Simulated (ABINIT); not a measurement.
# Si (P-1) in ABINIT: single point with LDA-PZ

Aim: the single point of Si with LDA-PZ.

Program: ABINIT 10.8.3 (patched build). These are calculated values, not measurements. Logs are shortened: lines on timing, memory, paths and dates and some standing lists are left out, and cuts for length are marked. The log counts tension as positive stress, the text compression.

### 1 The cell of the first run

The typed cell holds 1 atom: a = 2.679 Å, b = 2.658 Å, c = 2.467 Å, α = 90.14°, β = 89.53°, γ = 123.47°.

This isn't the form of Si at room conditions, which is diamond.

### 2 Single point, LDA-PZ (cell strained at random)

The input, run.abi:

```
pp_dirpath "./"
pseudos "Si.hgh"

acell 3*1.0 Angstrom
rprim
     2.6779370000    -0.0753770000     0.0116730000
    -1.4028170000     2.2577320000    -0.0030900000
     0.0096210000     0.0024650000     2.4668860000
ntypat 1
znucl 14
natom 1
typat 1
xred
     0.0219740000     0.0383880000    -0.0309120000
chkprim 0
chksymtnons 0
tolsym 1.0e-6

ecut 18.0

kptopt 1
ngkpt 9 9 8
nshiftk 1
shiftk 0.0 0.0 0.0

ixc 2

nband 6
occopt 3
tsmear 0.05 eV

nstep 100
tolvrs 1.0e-10

iomode 3
prtwf 0
prtden 0
prteig 0
prtebands 0
enunit 1
```

Potentials or basis: HGH LDA.

Started as:

```sh
abinit run.abi > log 2>&1
```

run.abo:

```text
.Version 10.8.3 of ABINIT
 Symmetries : space group P-1 (#  2); Bravais aP (primitive triclinic)
================================================================================
 Values of the parameters that define the memory need of the present run
     intxc =       0    ionmov =       0      iscf =       7    lmnmax =       3
     lnmax =       3     mgfft =      20  mpssoang =       2    mqgrid =    3001
     natom =       1  nloc_mem =       1    nspden =       1   nspinor =       1
    nsppol =       1      nsym =       2    n1xccc =       0    ntypat =       1
    occopt =       3   xclevel =       1
       mpw =         371          nfft =        7200          nkpt =         325
================================================================================
================================================================================

--------------------------------------------------------------------------------
------------- Echo of variables that govern the present computation ------------
--------------------------------------------------------------------------------
 -outvars: echo values of preprocessed input variables --------
            acell      1.8897261259E+00  1.8897261259E+00  1.8897261259E+00 Bohr
              amu      2.80855000E+01
          chkprim           0
      chksymtnons           0
             ecut      1.80000000E+01 Hartree
           enunit           1
                       outvar_i_n : Printing only first  50 k-points.
              ixc           2
                       outvar_i_n : Printing only first  50 k-points.
         kptrlatt        9    0    0      0    9    0      0    0    8
          kptrlen      3.72942136E+01
            natom           1
            nband           6
            ngfft          20      20      18
             nkpt         325
            nstep         100
             nsym           2
           ntypat           1
                       prtocc : prtvol=0, do not print more k-points.
           occopt           3
           prtden           0
        prtebands           0
           prteig           0
            prtwf           0
            rprim      2.6779370000E+00 -7.5377000000E-02  1.1673000000E-02
                      -1.4028170000E+00  2.2577320000E+00 -3.0900000000E-03
                       9.6210000000E-03  2.4650000000E-03  2.4668860000E+00
          spgroup           2
           tolsym      1.00000000E-06
           tolvrs      1.00000000E-10
           tsmear      1.83746611E-03 Hartree
            typat      1
                       outvars : Printing only first  50 k-points.
           xangst      4.6962442900E-03  8.4937283738E-02 -7.6118496450E-02
            xcart      8.8746155285E-03  1.6050820414E-01 -1.4384311141E-01
             xred      2.1974000000E-02  3.8388000000E-02 -3.0912000000E-02
            znucl       14.00000

================================================================================

 chkinp: Checking input parameters for consistency.

================================================================================
== DATASET  1 ==================================================================

--- !DatasetInfo
iteration_state: {dtset: 1, }
dimensions: {natom: 1, nkpt: 325, mband: 6, nsppol: 1, nspinor: 1, nspden: 1, mpw: 371, }
cutoff_energies: {ecut:  18.0, pawecutdg:  -1.0, }
electrons: {nelect:   4.00000000E+00, charge:   0.00000000E+00, occopt:   3.00000000E+00, tsmear:   1.83746611E-03, }
meta: {optdriver: 0, ionmov: 0, optcell: 0, iscf: 7, paral_kgb: 0, }
...

 Exchange-correlation functional for the present dataset will be:
  LDA: Perdew-Zunger-Ceperley-Alder - ixc=2
  J.P.Perdew and A.Zunger, PRB 23, 5048 (1981)

 Real(R)+Recip(G) space primitive vectors, cartesian coordinates (Bohr,Bohr^-1):
 R(1)=  5.0605675 -0.1424419  0.0220588  G(1)=  0.2011278  0.1249673 -0.0009093
 R(2)= -2.6509399  4.2664951 -0.0058393  G(2)=  0.0067159  0.2385569 -0.0002646
 R(3)=  0.0181811  0.0046582  4.6617389  G(3)= -0.0009433 -0.0002925  0.2145162
 Unit cell volume ucvol=  9.8888951E+01 bohr^3
 Angles (23,13,12)=  9.01359080E+01  8.95285947E+01  1.23466563E+02 degrees

 getcut: wavevector=  0.0000  0.0000  0.0000  ngfft=  20  20  18
         ecut(hartree)=     18.000   => boxcut(ratio)=   2.02179

--- Pseudopotential description ------------------------------------------------
- pspini: atom type   1  psp file is ./Si.hgh
    3    1    1    0      2001   0.00000      pspcod,pspxc,lmax,lloc,mmax,r2well

 pspatm : COMMENT -
  the projectors are not normalized,
  so that the KB energies are not consistent with
  definition in PRB44, 8503 (1991).
  However, this does not influence the results obtained hereafter.

  -1.99061019E+01                                ecore*ucvol(ha*bohr**3)
--------------------------------------------------------------------------------

================================================================================

--- !BeginCycle
iteration_state: {dtset: 1, }
solver: {iscf: 7, nstep: 100, nline: 4, wfoptalg: 0, }
tolerances: {tolvrs: 1.00E-10, }
...

     iter   Etot(hartree)      deltaE(h)  residm     vres2
 ETOT  1  -3.9577510572744    -3.958E+00 4.071E-02 1.360E+00
 ETOT  2  -3.9591851514792    -1.434E-03 1.657E-02 1.748E-02
 ETOT  3  -3.9591868848703    -1.733E-06 1.852E-03 1.448E-04
 ETOT  4  -3.9591869233585    -3.849E-08 1.049E-03 4.520E-07
 ETOT  5  -3.9591869235138    -1.553E-10 2.171E-04 8.583E-10
 ETOT  6  -3.9591869235140    -2.012E-13 3.031E-04 1.366E-11

 At SCF step    6       vres2   =  1.37E-11 < tolvrs=  1.00E-10 =>converged.

 Cartesian components of stress tensor (hartree/bohr^3)
  sigma(1 1)=  8.26122353E-05  sigma(3 2)=  1.46827613E-05
  sigma(2 2)=  5.90031027E-05  sigma(3 1)=  1.83006683E-05
  sigma(3 3)=  2.10048422E-05  sigma(2 1)=  6.01910953E-05

--- !ResultsGS
iteration_state: {dtset: 1, }
comment   : Summary of ground state results
lattice_vectors:
- [  5.0605675,  -0.1424419,   0.0220588, ]
- [ -2.6509399,   4.2664951,  -0.0058393, ]
- [  0.0181811,   0.0046582,   4.6617389, ]
lattice_lengths: [   5.06262,    5.02300,    4.66178, ]
lattice_angles: [ 90.136,  89.529, 123.467, ] # degrees, (23, 13, 12)
lattice_volume:   9.8888951E+01
convergence: {deltae: -2.012E-13, res2:  1.366E-11, residm:  3.031E-04, diffor: null, }
etotal    :  -3.95918692E+00
entropy   :   0.00000000E+00
fermie    :   4.17808372E-01
cartesian_stress_tensor: # hartree/bohr^3
- [  8.26122353E-05,   6.01910953E-05,   1.83006683E-05, ]
- [  6.01910953E-05,   5.90031027E-05,   1.46827613E-05, ]
- [  1.83006683E-05,   1.46827613E-05,   2.10048422E-05, ]
pressure_GPa:  -1.5948E+00
xred      :
- [  2.1974E-02,   3.8388E-02,  -3.0912E-02, Si]
cartesian_forces: # hartree/bohr
- [ -0.00000000E+00,  -0.00000000E+00,  -0.00000000E+00, ]
force_length_stats: {min:   0.00000000E+00, max:   0.00000000E+00, mean:   0.00000000E+00, }
...

 Integrated electronic density in atomic spheres:
 ------------------------------------------------
 Atom  Sphere_radius  Integrated_density
    1        2.00000          1.74637595
================================================================================

 ----iterations are completed or convergence reached----

 Mean square residual over all n,k,spin=   80.248E-08; max=  30.306E-05
 reduced coordinates (array xred) for    1 atoms
       0.021974000000      0.038388000000     -0.030912000000
 rms dE/dt=  0.0000E+00; max dE/dt=  0.0000E+00; dE/dt below (all hartree)
    1       0.000000000000      0.000000000000      0.000000000000

 cartesian coordinates (angstrom) at end:
    1      0.00469624429000     0.08493728373800    -0.07611849645000

 cartesian forces (hartree/bohr) at end:
    1     -0.00000000000000    -0.00000000000000    -0.00000000000000
 frms,max,avg= 0.0000000E+00 0.0000000E+00   0.000E+00  0.000E+00  0.000E+00 h/b

 cartesian forces (eV/Angstrom) at end:
    1     -0.00000000000000    -0.00000000000000    -0.00000000000000
 frms,max,avg= 0.0000000E+00 0.0000000E+00   0.000E+00  0.000E+00  0.000E+00 e/A
 length scales=  1.889726125908  1.889726125908  1.889726125908 bohr
              =  1.000000000000  1.000000000000  1.000000000000 angstroms
 Fermi (or HOMO) energy (eV) =  11.36914   Average Vxc (eV)= -10.51638
 Eigenvalues (   eV  ) for nkpt= 325  k points:
 kpt#   1, nband=  6, wtk=  0.00154, kpt=  0.0000  0.0000  0.0000 (reduced coord)
  -2.71256   18.94435   19.27573   20.58005   22.41466   22.50820
 prteigrs : prtvol=0 or 1, do not print more k-points.

--- !EnergyTerms
iteration_state     : {dtset: 1, }
comment             : Components of total free energy in Hartree
kinetic             :  1.62753030614674E+00
hartree             :  4.07693554857555E-02
xc                  : -1.23165167069480E+00
Ewald energy        : -4.94595281154585E+00
psp_core            : -2.01297532862082E-01
local_psp           : -2.85788861607395E-02
non_local_psp       :  7.80109797469088E-01
internal            : -3.95907144216189E+00
'-kT*entropy'       : -1.15481352091638E-04
total_energy        : -3.95918692351398E+00
total_energy_eV     : -1.07734964595776E+02
band_energy         :  8.54511140342486E-01
...

 Cartesian components of stress tensor (hartree/bohr^3)
  sigma(1 1)=  8.26122353E-05  sigma(3 2)=  1.46827613E-05
  sigma(2 2)=  5.90031027E-05  sigma(3 1)=  1.83006683E-05
  sigma(3 3)=  2.10048422E-05  sigma(2 1)=  6.01910953E-05

-Cartesian components of stress tensor (GPa)         [Pressure= -1.5948E+00 GPa]
- sigma(1 1)=  2.43053588E+00  sigma(3 2)=  4.31981752E-01
- sigma(2 2)=  1.73593121E+00  sigma(3 1)=  5.38424251E-01
- sigma(3 3)=  6.17983794E-01  sigma(2 1)=  1.77088316E+00

== END DATASET(S) ==============================================================
================================================================================

 -outvars: echo values of variables after computation  --------
            acell      1.8897261259E+00  1.8897261259E+00  1.8897261259E+00 Bohr
           etotal     -3.9591869235E+00
            fcart     -0.0000000000E+00 -0.0000000000E+00 -0.0000000000E+00
            rprim      2.6779370000E+00 -7.5377000000E-02  1.1673000000E-02
                      -1.4028170000E+00  2.2577320000E+00 -3.0900000000E-03
                       9.6210000000E-03  2.4650000000E-03  2.4668860000E+00
           strten      8.2612235327E-05  5.9003102719E-05  2.1004842206E-05
                       1.4682761302E-05  1.8300668326E-05  6.0191095339E-05
           xangst      4.6962442900E-03  8.4937283738E-02 -7.6118496450E-02
             xred      2.1974000000E-02  3.8388000000E-02 -3.0912000000E-02
 Calculation completed.
```

Run time: 8.7 s. Hardware: 1 thread of Arm Neoverse V1, shared host; peak memory 0.06 GiB.

What came out:

| Property | Result |
| --- | --- |
| Free energy | -107.7350 eV |
| Pressure | -1.6 GPa |
| Band gap on the k mesh | none (metal or under the smearing width) |
| Valence electrons inside the program's atomic spheres | Si 1.75 (radii [1.0584] Å) |

Stress tensor (GPa, compression positive):
```
-2.43 -1.77 -0.54
-1.77 -1.74 -0.43
-0.54 -0.43 -0.62
```

Levels at points of the mesh, in eV from the Fermi level:
```
           k point  band 1  band 2  band 3  band 4  band 5  band 6
(0.00, 0.00, 0.00)  -14.08    7.58    7.91    9.21   11.05   11.14
(0.00, 0.00, 0.50)   -9.20   -7.16   12.65   13.86   14.43   16.35
```

Caveat: HGH potentials are hard and often keep d shells in the core, so these values are rough.
